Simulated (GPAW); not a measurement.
# ZrSeS (P3m1) in GPAW: further runs

Aim: see how the results for ZrSeS move with the level of theory and the settings. Levels: PBE, RPBE. Tasks: single point.

Program: GPAW 26.7.0. These are calculated values, not measurements. Logs are shortened: lines on timing, memory, paths and dates and some standing lists are left out, and cuts for length are marked. The log counts tension as positive stress, the text compression.

### Step 1. Starting point

Symmetry: P3m1, No. 156, trigonal system. Conventional cell: a = 3.750 Å, b = 3.750 Å, c = 6.235 Å, α = 90.00°, β = 90.00°, γ = 120.00°. Zr (site symmetry 3m) is surrounded by 3 S at 2.57 Å and 3 Se at 2.70 Å. Around Se (site symmetry 3m) lie 3 Zr at 2.70 Å. Around S (site symmetry 3m) lie 3 Zr at 2.57 Å.

The cell comes from a database or a generator and needn't be the stable form of this composition.

### Step 2. Single point, PBE

Contents of run.py:

```python
from ase.dft.bandgap import bandgap
from ase.io import read, write
from ase.units import GPa
from gpaw import GPAW, PW

atoms = read('POSCAR')

calc = GPAW(mode=PW(600),
            xc='PBE',
            kpts={'size': (8, 8, 5), 'gamma': True},
            occupations={'name': 'methfessel-paxton', 'order': 0, 'width': 0.02},
            nbands=24,
            convergence={'density': 1e-05, 'energy': 1e-05},
            maxiter=150,
            txt='gpaw.txt')
atoms.calc = calc
energy = atoms.get_potential_energy()
forces = atoms.get_forces()
stress = atoms.get_stress()
calc.write('gs.gpw')
write('result.traj', atoms)
print(f'Energy: {energy:.6f} eV')
print('Forces (eV/A):')
print(forces.round(4))
print('Stress (GPa):', (stress / GPa).round(3))
print('Fermi level:', round(calc.get_fermi_level(), 4), 'eV')
print(f'Gap: {bandgap(calc)[0]:.4f} eV, direct: {bandgap(calc, direct=True)[0]:.4f} eV')
```

Contents of POSCAR:

```
ZrSeS
1.0
    3.7500238339      0.0000000000      0.0000000000
   -1.8750119169      3.2476159049      0.0000000000
    0.0000000000      0.0000000000      6.2348208942
Zr Se S
1 1 1
Direct
    0.0000000000      0.0000000000      0.0125095500
    0.6666666667      0.3333333333      0.7533784300
    0.3333333333      0.6666666667      0.2341120300
```

Potentials or basis: GPAW PAW data sets (gpaw-data 1.2.1), pw.

Run with:

```
OMP_NUM_THREADS=1 python run.py
```

gpaw.txt:

```text
__  _  _
 | _ |_)|_||  |
 |__||  | ||/\| - 26.7.0

Input parameters:
  mode=PW(ecut=600.0),
  convergence={'density': 1e-05, 'energy': 1e-05},
  kpts=MonkhorstPack(size=(8, 8, 5), gamma=True),
  maxiter=150,
  nbands=24,
  occupations=Occupations(name='methfessel-paxton', order=0, width=0.02),
  xc=XC(name='PBE')

Diagonalizing LCAO Hamiltonian
Converting LCAO to pw mode

            Se

        S

       Zr

Atoms  # Å, Bohr magnetons
|   | symbol |         x |        y |        z |    initial magnetic moments |
|---|--------|-----------|----------|----------|-----------------------------|
| 0 |     Zr |  0.000000 | 0.000000 | 0.077995 | ( 0.0000,  0.0000,  0.0000) |
| 1 |     Se |  1.875012 | 1.082539 | 4.697180 | ( 0.0000,  0.0000,  0.0000) |
| 2 |      S | -0.000000 | 2.165077 | 1.459647 | ( 0.0000,  0.0000,  0.0000) |

Unit cell  # Å
| periodic |         x |        y |        z |  lengths |     angles |
|----------|-----------|----------|----------|----------|------------|
|      yes |  3.750024 | 0.000000 | 0.000000 | 3.750024 |  90.000000 |
|      yes | -1.875012 | 3.247616 | 0.000000 | 3.750024 |  90.000000 |
|      yes |  0.000000 | 0.000000 | 6.234821 | 6.234821 | 120.000000 |

Number of symmetries: 6
Symmetry operations  # r_c * U_cc + t_c -> r_c
|   | kind |            matrix            |
|---|------|------------------------------|
| 0 |  σ   |  1, 1, 0,  0,-1, 0,  0, 0, 1 |
| 1 |  E   |  1, 0, 0,  0, 1, 0,  0, 0, 1 |
| 2 |  C3  |  0, 1, 0, -1,-1, 0,  0, 0, 1 |
| 3 |  σ   |  0,-1, 0, -1, 0, 0,  0, 0, 1 |
| 4 |  σ   | -1, 0, 0,  1, 1, 0,  0, 0, 1 |
| 5 |  C3  | -1,-1, 0,  1, 0, 0,  0, 0, 1 |

BZ-sampling:
  Number of BZ points: 320
  Number of IBZ points: 40

  Monkhorst-Pack size: [8, 8, 5]
  Monkhorst-Pack shift: [0.0625, 0.0625, 0.0]

K-points  # in reciprocal-cell coordinates
|     |                                coordinates |     weight |
|-----|--------------------------------------------|------------|
|   0 | (  0.00000000,   0.00000000,   0.00000000) | 0.00312500 |
|   1 | (  0.00000000,   0.00000000,   0.20000000) | 0.00625000 |
|   2 | (  0.00000000,   0.00000000,   0.40000000) | 0.00625000 |
|   3 | (  0.12500000,   0.00000000,  -0.40000000) | 0.01875000 |
|   4 | (  0.12500000,   0.00000000,  -0.20000000) | 0.01875000 |
|   5 | (  0.12500000,   0.00000000,   0.00000000) | 0.01875000 |
|   6 | (  0.12500000,   0.00000000,   0.20000000) | 0.01875000 |
|   7 | (  0.12500000,   0.00000000,   0.40000000) | 0.01875000 |
|   8 | (  0.25000000,  -0.12500000,   0.00000000) | 0.01875000 |
|   9 | (  0.25000000,  -0.12500000,   0.20000000) | 0.03750000 |
| ... |                                            |            |
|  39 | (  0.50000000,   0.50000000,   0.40000000) | 0.01875000 |

Plane wave coefficients: 2581
Cutoff: 600.0 eV

Spin-components: 1 (collinear spins)
Bands:           24
Projectors:      16
Spin-degeneracy: 2
Datatype:        complex128

Parallelization:
  kpt:    1
  domain: 1
  band:   1

Density:
  Valence electrons: 24.0
  Components: 1
  Grid points: [24 24 36]
  Charge: 0.0  # |e|

Potential:
  Grid points: [24 24 36]

species:
  Zr:
    name:    Zirconium
    Z:       40.0
    valence: 12
    core:    28
    charge:  0.0  # [|e|]
    compensation charges:
      type: gauss
      rc: 0.40  # [Å]
      lmax: 2
    cutoffs:
      filter: 2.39  # [Å]
      core: 1.59  # [Å]
    projectors
    | kind |    occ | energy [eV] | rcut [Å] |
    |------|--------|-------------|----------|
    |   4s |  2.000 |     -54.478 |    1.323 |
    |   5s |  2.000 |      -4.438 |    1.323 |
    |   4p |  6.000 |     -32.467 |    1.334 |
    |   5p |  0.000 |      -1.470 |    1.334 |
    |   4d |  2.000 |      -3.600 |    1.244 |
    |    d |        |      23.611 |    1.244 |

    Using partial waves for Zr as LCAO basis

  Se:
    name:    Selenium
    Z:       34.0
    valence: 6
    core:    28
    charge:  0.0  # [|e|]
    compensation charges:
      type: gauss
      rc: 0.27  # [Å]
      lmax: 2
    cutoffs:
      filter: 1.77  # [Å]
      core: 2.67  # [Å]
    projectors
    | kind |    occ | energy [eV] | rcut [Å] |
    |------|--------|-------------|----------|
    |   4s |  2.000 |     -17.277 |    0.847 |
    |   4p |  4.000 |      -6.512 |    1.005 |
    |    s |        |       9.935 |    0.847 |
    |    p |        |      20.699 |    1.005 |
    |    d |        |       0.000 |    0.847 |

    Using partial waves for Se as LCAO basis

  S:
    name:    Sulfur
    Z:       16.0
    valence: 6
    core:    10
    charge:  0.0  # [|e|]
    compensation charges:
      type: gauss
      rc: 0.24  # [Å]
      lmax: 2
    cutoffs:
      filter: 1.77  # [Å]
      core: 1.66  # [Å]
    projectors
    | kind |    occ | energy [eV] | rcut [Å] |
    |------|--------|-------------|----------|
    |   3s |  2.000 |     -17.254 |    0.974 |
    |   3p |  4.000 |      -7.008 |    0.979 |
    |    s |        |       9.957 |    0.974 |
    |    p |        |      20.203 |    0.979 |
    |    d |        |       0.000 |    0.900 |

    Using partial waves for S as LCAO basis

Reference energy: -174854.723263  # eV

eigensolver:
  PPCG
  Converge bands: occupied
  niter=2

density mixing:
  MSR1-Mixer
  Pratt-step length: 0.05
  Maximum mixing coefficient: 0.75
  Old densities: 10
  SVD Regularization: 0.005
  Good broyden scale: 1.0
  Trust region scale: 1.0
  Backstep threshold: 4.0
  History deletion threshold: 6.0
  Fourier metric: weight=20.0, sigma=0.015

occupation numbers:
  Methfessel-Paxton:
    width: 0.0200  # eV
    order: 0

poisson solver:
  ecut: 4800.0  # eV

xc functional:
  name: PBE with 2 nearest neighbor stencil

convergence criteria:
[... 6 lines left out ...]
|iter     | |      energy | eigst |  dens |
|---------|-|-------------|-------|-------|
|iter:   1| |  -19.982245 | +0.15 |       |
|iter:   2| |  -19.843842 | -1.65 | -1.05 |
|iter:   3| |  -19.404195 | -1.31 | -1.10 |
|iter:   4| |  -19.403375 | -2.30 | -1.58 |
|iter:   5| |  -19.400435 | -2.94 | -1.84 |
|iter:   6| |  -19.398114 | -3.38 | -2.03 |
|iter:   7| |  -19.398066 | -4.71 | -3.04 |
|iter:   8| |  -19.398062c| -5.94 | -3.35 |
|iter:   9| |  -19.398063c| -7.01 | -3.82 |
|iter:  10| |  -19.398063c| -7.52c| -4.55 |
|iter:  11| |  -19.398063c| -8.03c| -5.30c|

Converged in 11 steps
Energy contributions relative to reference atoms: (reference = -174854.723263)

Energy contributions:
  Kinetic:          19.466089
  Coulomb:         -22.711338
  Zero:              0.381347
  External:          0.000000
  Xc:              -16.534161
  Entropy:          -0.000000
  Spinorbit:         0.000000
  ----------------------------
  Free energy:     -19.398063
  Extrapolated:    -19.398063

dipole moment: (-6.341193, -12.143555, -20.851818)  # |e|*Ang

Fermi level: 5.435
Eigenvalues  # (at kpt = [0.000, 0.000, 0.000])
| band index |      eig [eV] | occ [0-2] |
|------------|---------------|-----------|
|          0 |       -44.380 |     2.000 |
|        ... |               |           |
|          4 |        -7.970 |     2.000 |
|          5 |        -6.727 |     2.000 |
|          6 |         0.510 |     2.000 |
|          7 |         2.046 |     2.000 |
|          8 |         2.046 |     2.000 |
|          9 |         4.713 |     2.000 |
|         10 |         4.922 |     2.000 |
|         11 |         4.922 |     2.000 |
|         12 |         6.189 |     0.000 |
|         13 |         6.190 |     0.000 |
|         14 |         6.891 |     0.000 |
|         15 |         9.545 |     0.000 |
|         16 |         9.545 |     0.000 |
|         17 |         9.930 |     0.000 |
|         18 |        10.492 |     0.000 |
|         19 |        14.168 |     0.000 |
|        ... |               |           |
|         23 |        18.157 |     0.000 |

Gap: 0.711 eV
Transition (v -> c):
  (s=0, k=0, n=11, [0.00, 0.00, 0.00]) -> (s=0, k=39, n=12, [0.50, 0.50, 0.40])
Direct/indirect transitions are different
Direct gap: 1.267 eV
Transition at: (s=0, k=0, n=11, [0.00, 0.00, 0.00])

Forces  # eV/Ang
|        x |        y |        z |
|----------|----------|----------|
| -0.00000 | -0.00000 |  0.11051 |  # Zr   0
|  0.00000 |  0.00000 | -0.10534 |  # Se   1
| -0.00000 | -0.00000 | -0.00491 |  # S    2

Stress tensor  # eV/Ang^3
|         x |         y |         z |
|-----------|-----------|-----------|
|  0.000833 | -0.000000 |  0.000000 |
| -0.000000 |  0.000833 | -0.000000 |
|  0.000000 | -0.000000 | -0.006350 |

# Writing to gs.gpw (mode='')
```

It took 79 s on 1 thread of Arm Neoverse N1, shared host; peak memory 0.22 GiB.

Results:

```
Free energy            : -19.3981 eV
Pressure               : 0.3 GPa
Largest force          : 0.111 eV/Å
Band gap on the k mesh : 0.71 eV, indirect (least direct gap 1.27 eV)
```

Forces on the atoms (eV/Å):
```
Zr   0.000  0.000  0.111
Se   0.000  0.000 -0.105
S    0.000  0.000 -0.005
```

Caveat: an odd mesh through Γ misses points on the zone boundary, where band edges often lie; this functional lacks dispersion, which binds the layers, so the pressure and a relaxed spacing across them are unreliable.

### Step 3. Single point, RPBE

Changes to run.py since step 2:

```diff
@@ -1,3 +1,4 @@
+from ase import Atoms
 from ase.dft.bandgap import bandgap
-from ase.io import read, write
+from ase.io import write
 from ase.units import GPa
@@ -5,8 +6,15 @@
 
-atoms = read('POSCAR')
+atoms = Atoms(['Zr', 'Se', 'S'],
+              cell=[[3.7500238339, 0.0, 0.0],
+                    [-1.8750119169, 3.2476159049, 0.0],
+                    [0.0, 0.0, 6.2348208942]],
+              scaled_positions=[[0.0, 0.0, 0.01250955],
+                                [0.6666666667, 0.3333333333, 0.75337843],
+                                [0.3333333333, 0.6666666667, 0.23411203]],
+              pbc=True)
 
 calc = GPAW(mode=PW(600),
-            xc='PBE',
+            xc='RPBE',
             kpts={'size': (8, 8, 5), 'gamma': True},
-            occupations={'name': 'methfessel-paxton', 'order': 0, 'width': 0.02},
+            occupations={'name': 'improved-tetrahedron-method'},
             nbands=24,
```

Potentials or basis: the program's PAW data sets (release 1.2.1) made for this functional, pw.

Run with:

```
OMP_NUM_THREADS=1 python run.py
```

Wall time 83 s (1 thread of Arm Neoverse N1, shared host); peak memory 0.22 GiB.

The run converged. Its results:

```
Free energy            : -18.3754 eV
Pressure               : 2.3 GPa
Largest force          : 0.194 eV/Å
Band gap on the k mesh : 0.76 eV, indirect (least direct gap 1.31 eV)
```

Forces on the atoms (eV/Å):
```
Zr   0.000  0.000  0.099
Se   0.000  0.000 -0.194
S    0.000  0.000  0.095
```

Stress tensor (GPa, compression positive):
```
1.95 0.00 0.00
0.00 1.95 0.00
0.00 0.00 3.08
```

Levels at points of the mesh, in eV from the valence-band top:
| k point | band 8 | band 9 | band 10 | band 11 | band 12 | band 13 | band 14 | band 15 | band 16 | band 17 |
| --- | --- | --- | --- | --- | --- | --- | --- | --- | --- | --- |
| (0.00, 0.00, 0.00) | -2.87 | -2.87 | -0.21 | 0.00 | 0.00 | 1.31 | 1.31 | 2.02 | 4.63 | 4.63 |
| (0.50, 0.50, 0.00) | -2.82 | -2.62 | -2.56 | -1.81 | -1.15 | 0.89 | 2.84 | 3.12 | 5.21 | 5.30 |

Caveat: an odd mesh through Γ misses points on the zone boundary, where band edges often lie; this functional lacks dispersion, which binds the layers, so the pressure and a relaxed spacing across them are unreliable.
